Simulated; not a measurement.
Theory: DFT PBEsol, scalar-relativistic, plane waves, PAW.

Plane waves to 420 eV, a k mesh through Γ of 12×12×12 on the computed 2-atom cell and Gaussian smearing (0.10 eV); no spin polarisation.

Structure with the computed forces (eV/Å) in the last three columns:

```xyz
2
Lattice="3.1855 0.0000 0.0070 0.0000 3.2318 0.0000 0.0070 0.0000 3.1856" Properties=species:S:1:pos:R:3:forces:R:3 pbc="T T T" pressure_GPa=-23.99
Ti    1.5962    1.5109    1.5963    0.0000    0.8080    0.0000
Os    0.0000    0.1049    0.0000    0.0000   -0.8080    0.0000
```

Stress tensor (GPa, compression positive):

```
-22.86   0.00  -0.39
  0.00 -26.25   0.00
 -0.39   0.00 -22.86
```

Spin–orbit coupling is left out, which can shift energies with elements as heavy as these.

Run time: the PBEsol single point behind this (2 atoms in its input) took 15 s (wall time) on one thread (processor not recorded). The program was a development build.
